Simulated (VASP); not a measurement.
# AlP (F-43m) in VASP: a series of runs

The runs below take AlP through G0W0 quasiparticle levels, with PBE.

Everything below comes from runs of VASP 6.6.1. Logs are shortened: lines on timing, memory, paths and dates and some standing lists are left out, and cuts for length are marked.

**1. The structure**

Symmetry: F-43m, No. 216, cubic system. The conventional cell has a = 5.451 Å, b = 5.451 Å, c = 5.451 Å, α = 90.00°, β = 90.00°, γ = 90.00°. Around P (site symmetry -43m) lie 4 Al at 2.36 Å. Around Al (site symmetry -43m) lie 4 P at 2.36 Å.

**2. G0W0 quasiparticle levels, PBE**

The input, POSCAR:

```
AlP
1.0
    0.0000000000      2.7255000000      2.7255000000
    2.7255000000      0.0000000000      2.7255000000
    2.7255000000      2.7255000000      0.0000000000
P Al
1 1
Direct
    0.7500000000      0.7500000000      0.7500000000
    0.0000000000      0.0000000000      0.0000000000
```

The input, INCAR.step1:

```
ALGO = Fast
EDIFF = 1E-8
ENCUT = 450
GGA = PE
ISMEAR = 0
LASPH = True
LCHARG = False
LREAL = False
LWAVE = True
NELM = 80
PREC = Accurate
SIGMA = 0.01
```

The input, INCAR.step2:

```
ALGO = Exact
EDIFF = 1E-8
ENCUT = 450
GGA = PE
ISMEAR = 0
ISTART = 1
LASPH = True
LCHARG = False
LOPTICS = True
LREAL = False
LWAVE = True
NBANDS = 52
NELM = 1
PREC = Accurate
SIGMA = 0.01
```

The input, INCAR.step3:

```
ALGO = EVGW0
EDIFF = 1E-8
ENCUT = 450
ENCUTGW = 150
GGA = PE
ISMEAR = 0
ISTART = 1
LASPH = True
LCHARG = False
LREAL = False
LWAVE = False
NBANDS = 52
NBANDSGW = 12
NELMGW = 1
NOMEGA = 48
PREC = Accurate
PRECFOCK = Fast
SIGMA = 0.01
```

The input, KPOINTS:

```
k-points
0
Gamma
  2 2 2
```

Potentials or basis: VASP PAW PBE potentials, release 64 (P_GW, Al_GW).

Command:

```console
$ cat potpaw_PBE.64/P_GW/POTCAR potpaw_PBE.64/Al_GW/POTCAR > POTCAR
$ cp INCAR.step1 INCAR
$ mpirun -np 1 vasp_std > vasp.out
$ cp INCAR.step2 INCAR
$ mpirun -np 1 vasp_std > vasp.out
$ cp INCAR.step3 INCAR
$ mpirun -np 1 vasp_std > vasp.out
```

OUTCAR:

```text
EDIFF = 1E-8
   ENCUT = 450
   ENCUTGW = 150
   GGA = PE
   ISMEAR = 0
   ISTART = 1
   LASPH = True
   LREAL = False
   NELMGW = 1
   PREC = Accurate
   PRECFOCK = Fast

 Found      3 irreducible k-points:

 Following reciprocal coordinates:
            Coordinates               Weight
  0.000000  0.000000  0.000000      1.000000
  0.500000  0.000000  0.000000      4.000000
  0.500000  0.500000  0.000000      3.000000
   k-points           NKPTS =      3   k-points in BZ     NKDIM =      8   number of bands    NBANDS=     52
   number of dos      NEDOS =    301   number of ions     NIONS =      2
   total plane-waves  NPLWV =  21952
   dimension x,y,z NGX =    28 NGY =   28 NGZ =   28
   dimension x,y,z NGXF=    56 NGYF=   56 NGZF=   56
   ions per type =               1   1
   NGX,Y,Z   is equivalent  to a cutoff of  12.08, 12.08, 12.08 a.u.
   NGXF,Y,Z  is equivalent  to a cutoff of  24.15, 24.15, 24.15 a.u.
 SYSTEM =  unknown system
   PREC   = accura    normal or accurate (medium, high low for compatibility)
   ISTART =      1    job   : 0-new  1-cont  2-samecut
   ICHARG =      0    charge: 1-file 2-atom 10-const
   ISPIN  =      1    spin polarized calculation?
   LNONCOLLINEAR =      F non collinear calculations
   LSORBIT =      F    spin-orbit coupling
   LASPH  =      T    aspherical Exc in radial PAW
   ENCUT  =  450.0 eV  33.07 Ry    5.75 a.u.   6.67  6.67  6.67*2*pi/ulx,y,z
   NELM   =     60;   NELMIN=  2; NELMDL=  0     # of ELM steps
   EDIFF  = 0.1E-07   stopping-criterion for ELM
   LREAL  =      F    real-space projection
   EDIFFG = 0.1E-06   stopping-criterion for IOM
   NSW    =      0    number of steps for IOM
   IBRION =     -1    ionic relax: 0-MD 1-quasi-New 2-CG
   NFREE  =      0    steps in history (QN), initial steepest desc. (CG)
   ISIF   =      0    stress and relaxation
   ISYM   =      3    0-nonsym 1-usesym 2-fastsym
   POTIM  = 0.5000    time-step for ionic-motion
   TEBEG  =    0.0;   TEEND  =   0.0 temperature during run
   PSTRESS=    0.0 pullay stress
   NELECT =       8.0000    total number of electrons
   NUPDOWN=      -1.0000    fix difference up-down
   EMIN   =  10.00;   EMAX   =-10.00  energy-range for DOS
   EFERMI =   0.00;   METHOD = LEGACY
   ISMEAR =     0;   SIGMA  =   0.01  broadening in eV -4-tet -1-fermi 0-gaus
   EFERMI_NEDOS =   21; number of points for ismear=-14 and -15
   IALGO  =     38    algorithm
   IMIX   =      4    mixing-type and parameters
     AMIX     =   0.40;   BMIX     =  1.00
     AMIX_MAG =   1.60;   BMIX_MAG =  1.00
  volume/ion in A,a.u.               =      20.25       136.63
  Fermi-wavevector in a.u.,A,eV,Ry     =   0.953488  1.801831 12.369596  0.909140
  Thomas-Fermi vector in A             =   2.082148
   LORBIT       =      0    0 simple, 1 ext, 2 COOP (PROOUT), +10 PAW based schemes
   GGA     = PE    functional components
   LHFCALC =     T    Hartree Fock is set to
   PRECFOCK=fast      Normal, Fast or Accurate (Low or Medium for compatibility)
   ENCUT4O =  -1.0   cutoff for four orbital integrals eV
   NKREDX  =     1    reduce k-point grid by
   NKREDY  =     1    reduce k-point grid by
   NKREDZ  =     1    reduce k-point grid by
   AEXX    =    1.0000 exact exchange contribution
   HFSCREEN=    0.0000 screening length (either q_TF or 0.3 A-1)
   HFSCREENC=   0.0000 screening length for correlation (either q_TF or 0.3 A-1)
   ENCUTFOCK=  -1.0 apply spherical cutoff to Coloumb kernel
   IVDW    =     0    specifies the selected vdW correction
   LEPSILON=     F    determine dielectric tensor
   LRPA    =     F    only Hartree local field effects (RPA)
   LRPAFORCE           =     F    calculate RPA forces
   ENCUTGW             = 150.0    cutoff for response function in eV
   ENCUTGWSOFT         = 120.0    soft cutoff for Coulomb kernel in GW response function in eV
   ENCUTLF             =  -1.0    cutoff for local field effects
   NELMGW              =     1    number of iterations in solving QP/BSE equation
   NELMHF              =     1    number of iterations in the inner HF iteration
   NKREDLFX            =     1    NKREDLFY  =   1   NKREDLFZ  =   1
 non-spin polarized calculation
 Gauss-broadening in eV      SIGMA  =   0.01
  energy-cutoff  :      450.00
  volume of cell :       40.49
 maximum number of plane-waves:       893
 NGX is ok and might be reduce to    28
  NGX = 16; NGY = 16; NGZ = 16
   NGX = 13   NGY = 13   NGZ = 13
 maximum number of plane-waves:       174

 QP shifts <psi_nk| G(iteration)W_0 |psi_nk>: iteration 1
 for sc-GW calculations column KS-energies equals QP-energies in previous step
 and V_xc(KS)=  KS-energies - (<T + V_ion + V_H > + <T+V_H+V_ion>^1  + <V_x>^1)

 k-point   1 :       0.0000    0.0000    0.0000
  band No.  KS-energies  QP-energies   sigma(KS)   V_xc(KS)     V^pw_x(r,r')   Z            occupation Imag(sigma)

      1      -7.3162      -7.7611     -11.7197     -11.0214     -18.2434       0.6370       2.0000       1.0119
      2       4.2649       3.7749     -12.6558     -12.0211     -15.2131       0.7720       2.0000       0.0979
      3       4.2649       3.7749     -12.6558     -12.0211     -15.2131       0.7720       2.0000       0.0979
      4       4.2649       3.7749     -12.6558     -12.0211     -15.2131       0.7720       2.0000       0.0979
      5       7.5732       7.9762      -9.5379     -10.0618      -4.6537       0.7692       0.0000      -0.1063
      6       8.6076       9.0415      -9.0171      -9.5796      -4.3601       0.7713       0.0000      -0.1080
      7       8.6076       9.0415      -9.0171      -9.5796      -4.3601       0.7713       0.0000      -0.1080
      8       8.6076       9.0415      -9.0171      -9.5796      -4.3601       0.7713       0.0000      -0.1080
      9      12.8881      13.5200      -9.0964      -9.9019      -4.0619       0.7845       0.0000      -0.1518
     10      12.8881      13.5200      -9.0964      -9.9019      -4.0619       0.7845       0.0000      -0.1518
     11      14.4355      14.2830      -7.6899      -7.4933      -2.0101       0.7754       0.0000      -0.4777
     12      16.3334      16.3544      -7.7833      -7.8084      -1.9250       0.8384       0.0000      -0.7182

 k-point   2 :       0.5000    0.0000    0.0000
  band No.  KS-energies  QP-energies   sigma(KS)   V_xc(KS)     V^pw_x(r,r')   Z            occupation Imag(sigma)
[... 17 lines left out ...]
      1      -4.8572      -5.4273     -12.9570     -12.1572     -18.5484       0.7127       2.0000       0.8786
      2      -1.2179      -1.9555     -11.2295     -10.2520     -14.5730       0.7547       2.0000       0.2098
      3       2.0677       1.4522     -11.8173     -11.0068     -14.5814       0.7594       2.0000       0.1238
      4       2.0677       1.4522     -11.8173     -11.0068     -14.5814       0.7594       2.0000       0.1238
      5       5.6358       5.6772      -8.0550      -8.1080      -3.6995       0.7811       0.0000      -0.0904
      6       6.5500       6.8070      -8.5725      -8.8998      -4.1958       0.7854       0.0000      -0.0830
      7      15.2396      15.6970      -9.4296     -10.0530      -3.4157       0.7336       0.0000      -0.5507
      8      15.2396      15.6970      -9.4296     -10.0530      -3.4157       0.7336       0.0000      -0.5507
      9      16.2143      16.9832      -9.8959     -10.8932      -4.4099       0.7710       0.0000      -0.2906
     10      16.2143      16.9832      -9.8959     -10.8932      -4.4099       0.7710       0.0000      -0.2906
     11      16.4359      16.9761     -10.0732     -10.7314      -4.2505       0.8208       0.0000      -0.5801
     12      16.9664      17.7577      -9.7917     -10.8354      -4.2383       0.7581       0.0000      -0.3202
```

Run time: 9.5 s. Hardware: 1 thread of Intel Xeon 6975P-C (Granite Rapids), shared host; peak memory 0.23 GiB.

These settings aren't checked as converged: the numbers below hold their error.

What came out:

* Band gap on the k mesh, mean-field level: 1.37 eV, indirect (least direct gap 3.31 eV)
* Quasiparticle gap: 1.90 eV
* Least direct quasiparticle gap: 4.20 eV

Caveat: the k mesh is coarse (spacing up to 1.00 Å⁻¹), so the values aren't converged; bands, screening cutoff and mesh are small and nothing is extrapolated, so the quasiparticle values aren't converged.

**3. G0W0 quasiparticle levels, PBE**

POSCAR is that of step 2.

INCAR.step1 is that of step 2.

INCAR.step2 is that of step 2.

Changes to INCAR.step3 since step 2:

```diff
@@ -3,3 +3,3 @@
 ENCUT = 450
-ENCUTGW = 150
+ENCUTGW = 75
 GGA = PE
```

The input, KPOINTS:

```
k-points
0
Gamma
  3 3 3
```

Potentials or basis: VASP PAW PBE potentials, release 64 (P_GW, Al_GW).

Command:

```console
$ cat potpaw_PBE.64/P_GW/POTCAR potpaw_PBE.64/Al_GW/POTCAR > POTCAR
$ cp INCAR.step1 INCAR
$ mpirun -np 1 vasp_std > vasp.out
$ cp INCAR.step2 INCAR
$ mpirun -np 1 vasp_std > vasp.out
$ cp INCAR.step3 INCAR
$ mpirun -np 1 vasp_std > vasp.out
```

OUTCAR:

```text
EDIFF = 1E-8
   ENCUT = 450
   ENCUTGW = 75
   GGA = PE
   ISMEAR = 0
   ISTART = 1
   LASPH = True
   LREAL = False
   NELMGW = 1
   PREC = Accurate
   PRECFOCK = Fast

 Found      4 irreducible k-points:

 Following reciprocal coordinates:
            Coordinates               Weight
[... 87 lines left out ...]
      2       4.0186       3.6878     -12.4172     -11.9873     -14.4720       0.7697       2.0000       0.0775
      3       4.0186       3.6878     -12.4172     -11.9873     -14.4720       0.7697       2.0000       0.0775
      4       4.0186       3.6878     -12.4172     -11.9873     -14.4720       0.7697       2.0000       0.0775
      5       7.3455       7.8555      -9.4671     -10.1275      -5.2000       0.7723       0.0000      -0.0994
      6       8.5126       9.0190      -8.9818      -9.6479      -4.7204       0.7602       0.0000      -0.1020
      7       8.5126       9.0190      -8.9818      -9.6479      -4.7204       0.7602       0.0000      -0.1020
      8       8.5126       9.0190      -8.9818      -9.6479      -4.7204       0.7602       0.0000      -0.1020
      9      12.7747      13.4163      -9.0967      -9.9378      -4.1382       0.7629       0.0000      -0.1764
     10      12.7747      13.4163      -9.0967      -9.9378      -4.1382       0.7629       0.0000      -0.1764
     11      14.2953      14.3787      -7.6178      -7.7231      -2.1975       0.7919       0.0000      -0.4125
     12      16.2347      16.3508      -7.8334      -7.9861      -2.0547       0.7600       0.0000      -0.5981
[... 36 lines left out ...]
      1      -5.3117      -5.5663     -12.4306     -12.0561     -18.5217       0.6797       2.0000       0.8631
      2      -0.9402      -1.4955     -11.1824     -10.4171     -14.5550       0.7256       2.0000       0.2169
      3       0.4339      -0.1411     -10.9321     -10.1583     -13.5865       0.7431       2.0000       0.1381
      4       2.5228       2.0702     -11.8742     -11.2765     -14.1946       0.7573       2.0000       0.0878
      5       6.7839       7.0772      -8.4059      -8.7830      -4.3897       0.7779       0.0000      -0.0865
      6      10.4000      10.8945      -9.4072     -10.0455      -4.9274       0.7747       0.0000      -0.1484
      7      11.5511      12.0606      -9.1445      -9.8324      -4.1493       0.7407       0.0000      -0.2113
      8      11.8214      12.4454      -9.8144     -10.6622      -5.0235       0.7361       0.0000      -0.1866
      9      12.9114      13.4557      -9.0856      -9.8046      -4.0419       0.7570       0.0000      -0.2411
     10      12.9183      13.2881      -8.8331      -9.3301      -3.2712       0.7441       0.0000      -0.3219
     11      19.2473      19.5279      -8.3611      -8.7317      -2.4092       0.7573       0.0000      -0.7252
     12      19.7016      19.9211      -8.4242      -8.7127      -2.3057       0.7607       0.0000      -0.8315
```

Run time: 12 s. Hardware: 1 thread of Intel Xeon 6975P-C (Granite Rapids), shared host; peak memory 0.25 GiB.

These settings aren't checked as converged: the numbers below hold their error.

Results:

* Band gap on the k mesh, mean-field level: 2.15 eV, indirect (least direct gap 3.33 eV)
* Quasiparticle gap: 2.73 eV
* Least direct quasiparticle gap: 4.17 eV

Caveat: the k mesh is coarse (spacing up to 0.67 Å⁻¹), so the values aren't converged; bands, screening cutoff and mesh are small and nothing is extrapolated, so the quasiparticle values aren't converged; an odd mesh through Γ misses points on the zone boundary, where band edges often lie.

(Continued in part 2 of 3.)
